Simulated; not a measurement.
# PIr2 (Fm-3m)

Computed with DFT PBEsol, scalar-relativistic, plane waves, PAW.

Cutoff 420 eV; k points 14×14×14 on the computed 3-atom cell (Γ-centred); Gaussian smearing, width 0.10 eV; no spin polarisation.

The structure is relaxed at this level of theory with its symmetry kept. Whether it is the stable form of this composition wasn't checked.

```yaml
crystal:
  lattice:
    - [0.00000, 2.76634, 2.76634]
    - [2.76634, 0.00000, 2.76634]
    - [2.76634, 2.76634, 0.00000]
  atoms:
    - { symbol: P, position: [0.00000, 0.00000, 0.00000] }
    - { symbol: Ir, position: [0.25000, 0.25000, 0.25000] }
    - { symbol: Ir, position: [0.75000, 0.75000, 0.75000] }
```

(1) Formation energy from the elements' standard states (uncorrected)?

(2) Density of states at the Fermi level?

(3) Löwdin character within 0.5 eV of the Fermi level?

(4) Bulk modulus?

(5) Its pressure derivative?

(6) Bader charges (e)?

Spin-orbit coupling is left out, which matters for the bands of heavy elements.

Answers

(1) -0.439 eV/atom.

(2) 0.80 states/eV per cell.

(3) Ir 5d 76 %, P 3p 10 %, unprojected 7 %.

(4) 305 GPa.

(5) 4.9.

(6) P (1 in the cell) 0.37, Ir (2 in the cell) -0.18.

Run times: 11 of the runs behind this took 2.6 to 38 s of wall time each (median 5.5 s), on 1 to 4 threads of Arm Neoverse N1 or Arm Neoverse V2 (where recorded). Among them: PBEsol single point (8 runs), 4.6 to 38 s each on one thread; PBEsol cell relaxation, 11 s on 4 threads. This isn't a like-for-like benchmark. Some hosts were shared with other jobs. The program was a development build.
